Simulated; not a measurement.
Geometry optimisation: input, command and trajectory.

```yaml
crystal:
  lattice:
    - [3.2017641482, 0.0, 0.0]
    - [-1.6008820741, 2.7728090893, 0.0]
    - [0.0, 0.0, 3.4505909721]
  atoms:
    - { symbol: Nb, position: [0.0, 0.0, 0.0] }
    - { symbol: B, position: [0.3333333333, 0.6666666667, 0.5] }
    - { symbol: B, position: [0.6666666667, 0.3333333333, 0.5] }
basis:
  ecutwfc: 420
kpoints:
  mp_grid: { grid: [15, 15, 12] }
hamiltonian:
  xc: pbe
scf:
  occupations: { method: gaussian, width: 0.1 }
output:
  forces: true
  stress: true
  eigenvalues: true
relax:
  adjacent_minimum: "off"
  f_tol: 0.01
  max_steps: 30
  cell: { stress_tol: 0.1, fix: [volume] }
```

```bash
dft run input.yaml --threads 1 --pin off --max-ram 2560MiB --backend cpu --events-out ev --progress --plain --runs-dir out
```

The calculation used DFT PBE, scalar-relativistic, plane waves, PAW.

The volume is held at 1.1 times that of the relaxed cell.

Of 3 frames 3 are shown, positions in Å and forces in eV/Å; the SCF threshold varies from step to step. Steps run on the plane waves of an earlier cell, with a Pulay correction in the pressure. The basis is chosen afresh for the last frame, the zero of the energies, and at times for earlier ones too; energy and pressure step there, also at an unchanged geometry.

```xyz
3
Lattice="3.2018 0.0000 0.0000 -1.6009 2.7728 0.0000 0.0000 0.0000 3.4506" Properties=species:S:1:pos:R:3:forces:R:3 pbc="T T T" step=1 free_energy_over_end_meV_per_atom=0.11 pressure_GPa=-22.54
Nb    0.0000    0.0000    0.0000    0.0000    0.0000    0.0000
B     0.0000    1.8485    1.7253    0.0000    0.0000    0.0000
B     1.6009    0.9243    1.7253    0.0000    0.0000    0.0000
3
Lattice="3.1966 0.0000 0.0000 -1.5983 2.7684 0.0000 0.0000 0.0000 3.4617" Properties=species:S:1:pos:R:3:forces:R:3 pbc="T T T" step=2 free_energy_over_end_meV_per_atom=0.00 pressure_GPa=-22.44
Nb    0.0000    0.0000    0.0000    0.0000    0.0000    0.0000
B     0.0000    1.8456    1.7308    0.0000    0.0000    0.0000
B     1.5983    0.9228    1.7308    0.0000    0.0000    0.0000
3
Lattice="3.1966 0.0000 0.0000 -1.5983 2.7684 0.0000 0.0000 0.0000 3.4617" Properties=species:S:1:pos:R:3:forces:R:3 pbc="T T T" step=3 free_energy_over_end_meV_per_atom=0.00 pressure_GPa=-22.44
Nb    0.0000    0.0000    0.0000    0.0000    0.0000    0.0000
B     0.0000    1.8456    1.7308    0.0000    0.0000    0.0000
B     1.5983    0.9228    1.7308    0.0000    0.0000    0.0000
```

It took 9.1 s on 1 thread of Intel(R) Xeon(R) 6975P-C (Granite Rapids), with other jobs on the host, peak memory 0.43 GiB.